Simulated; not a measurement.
LiO under changes of volume

One of the cells (7.608 Å³/atom); the others are scaled copies at fixed shape and fractional positions:

```
O Li
1.0
     2.67161    0.00000    0.00000
     0.00000    2.67161    0.00000
     0.00000    0.00000    2.13188
O Li
1 1
Direct
  0.50000 0.50000 0.50000
  0.00000 0.00000 0.00000
```

The cell comes from a database or a generator and needn't be the stable form of this composition.

- Program: an electronic-structure code
- Functional: LDA
- Potentials or basis: built-in PAW
- Cutoff: 420 eV (not typed: the program's choice for these potentials)
- k mesh: 10 × 10 × 12
- Occupations: fermi-dirac, width 0.05 eV
- Spin: no spin polarisation

```tsv
volume (Å³/atom)	energy over the lowest point (meV/atom)	pressure (GPa)
7.152	0.00	-5.7
7.304	6.48	-7.7
7.456	?	?
7.608	24.42	-10.9
7.760	35.52	-12.3
7.912	47.87	-13.5
8.065	61.30	-14.6
```

Problem. What does the run at 7.456 Å³/atom give?

Solution. Energy over the lowest point 14.64 meV/atom; pressure -9.4 GPa.

Worked out: A Birch-Murnaghan fit of order 3 (a polynomial in V^(-2/3)) to the other rows has no minimum within the range. It gives 14.68 meV/atom at 7.456 Å³/atom, against the run's 14.64, and -dE/dV = -9.5 GPa, against -9.4.

Energies are extrapolated to zero smearing.

Caveats: an odd number of electrons without spin polarisation forces a metal; a magnetic or distorted state may lie lower; the PAW data sets come from PBE, with cores solved anew for the run's functional, which leaves a small shift of forces and pressure.

Time and hardware: 7 timed runs behind this (LDA single point; inputs of 2 atoms) needed 1.1 to 2 s of wall time each (median 1.4 s), on one thread of Intel Xeon at 2.3 GHz. Launch command: `dft run input.yaml --threads 1 --pin off --max-ram 3584MiB --backend cpu --events-out ev --progress --plain --runs-dir out`. The hosts were shared, so the times are rough. The program was a development build.
